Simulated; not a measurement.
Runs of the program on CsI. It takes space group Pm-3m (No. 221, cubic). The conventional cell has a = 4.567 Å, b = 4.567 Å, c = 4.567 Å, α = 90.00°, β = 90.00°, γ = 90.00°. Around Cs (site symmetry m-3m) lie 8 I at 3.95 Å. Around I (site symmetry m-3m) lie 8 Cs at 3.95 Å.

```csv
task,level,cell,k mesh,smearing,atoms under strain,gap on the mesh (eV),pressure (GPa),relaxed volume (Å³/atom)
elastic constants,PBE,as given,5 × 5 × 5,fixed,relaxed,3.93,0.8,-
relaxation of cell and atoms,RPBE+D3(BJ),relaxed,6 × 6 × 6,fermi-dirac 0.05 eV,-,(a),0.0,30.65
relaxation of cell and atoms,PBEsol+D3(BJ),relaxed,6 × 6 × 6,fermi-dirac 0.05 eV,-,3.88,0.0,(c)
relaxation of cell and atoms,BLYP+D4,relaxed,6 × 6 × 6,fermi-dirac 0.05 eV,-,(b),0.0,50.16
single point,PBE,as given,6 × 6 × 6,gaussian 0.03 eV,-,3.89,0.8,-
```

Alike in all rows: potentials or basis built-in PAW; no spin polarisation; cutoff (eV) 420.

Fill in the values left out.

(a) 2.96; (b) 3.78; (c) 42.42.

Caveats: spin-orbit coupling is left out, which moves the levels of the heavy elements; the plane-wave basis is chosen anew once the cell has moved, so the energies of steps on either side of that aren't comparable (some runs); the PAW data sets come from PBE, with cores solved anew for the run's functional, which leaves a small shift of forces and pressure (some runs); odd divisions of the mesh miss points on the zone boundary, where band edges often lie, so the gap on the mesh can be too wide (some runs); the volume moved by over 15 % (some runs); the volume moved by -36 % from the deposited cell, more than functionals usually miss (some runs); the volume moved by -11 % from the deposited cell, more than functionals usually miss (some runs).

A k mesh can miss the band edges, and the runs leave out spin-orbit coupling on Cs, I.

Wall times with 2 atoms in the input: PBE single point, 3 s; BLYP+D4 cell relaxation, 8 s; PBEsol+D3(BJ) cell relaxation, 9.5 s; PBE elastic-constant run, 10 s; RPBE+D3(BJ) cell relaxation, 12 s. They ran on 2 threads of Intel Xeon at 2.5 GHz (Skylake/Cascade Lake). Launch command: `dft run input.yaml --threads 2 --pin off --max-ram 5632MiB --backend cpu --events-out ev --progress --plain --runs-dir out`. Each time covers all that its run computed. The hosts were shared, so the times are rough. The program was a development build.
